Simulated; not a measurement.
Wanted: the native input for a run.

```
Task                : phonons
Functional          : PBE
Potentials or basis : built-in PAW
Cutoff              : 420 eV (not typed: the program's choice for these potentials)
k mesh              : 6 × 6 × 6
Occupations         : fermi-dirac, width 0.05 eV
Spin                : no spin polarisation
```

The system is CuCl2.

```xyz
3
Lattice="4.5206 0.0000 0.0000 0.0000 4.5206 0.0000 0.0000 0.0000 4.3177" Properties=species:S:1:pos:R:3 pbc="T T T"
Cu    0.0000    0.0000    0.0000
Cl    0.0000    2.2603    0.0000
Cl    2.2603    0.0000    0.0000
```

Measurements of this composition are mostly on another form, of space group No. 12.

These files were run (other wordings do the same):

input.yaml

```yaml
crystal:
  lattice:
    - [4.520648, 0.0, 0.0]
    - [0.0, 4.520648, 0.0]
    - [0.0, 0.0, 4.317712]
  atoms:
    - { symbol: Cu, position: [0.0, 0.0, 0.0] }
    - { symbol: Cl, position: [0.0, 0.5, 0.0] }
    - { symbol: Cl, position: [0.5, 0.0, 0.0] }
hamiltonian:
  xc: pbe
  pseudopotentials: { kind: paw }
kpoints:
  mp_grid: { grid: [6, 6, 6] }
scf:
  occupations: { method: fermi_dirac, width: 0.05 }
phonons:
  method: dfpt
```

Potentials or basis: built-in PAW.

Launch:

```console
$ dft run input.yaml --threads 2 --pin off --max-ram 5632MiB --backend cpu --events-out ev --progress --plain --runs-dir out
```

Results of the run:

```yaml
Band_gap_on_the_k_mesh: none (metal or under the smearing width)
Highest_phonon_frequency_at_Γ: 321 cm⁻¹
Most_unstable_mode: 85i cm⁻¹
```

Caveat: some modes are imaginary; an odd number of electrons without spin polarisation forces a metal; a magnetic or distorted state may lie lower; the run has no spin polarisation; semilocal functionals often make such compounds metallic where correlation or magnetic order opens a gap, which also shifts bond lengths.

Wall time 84 s on 2 threads of Intel(R) Xeon(R) Processor @ 2.50GHz (Skylake/Cascade Lake), with other jobs on the host, peak memory 0.66 GiB.
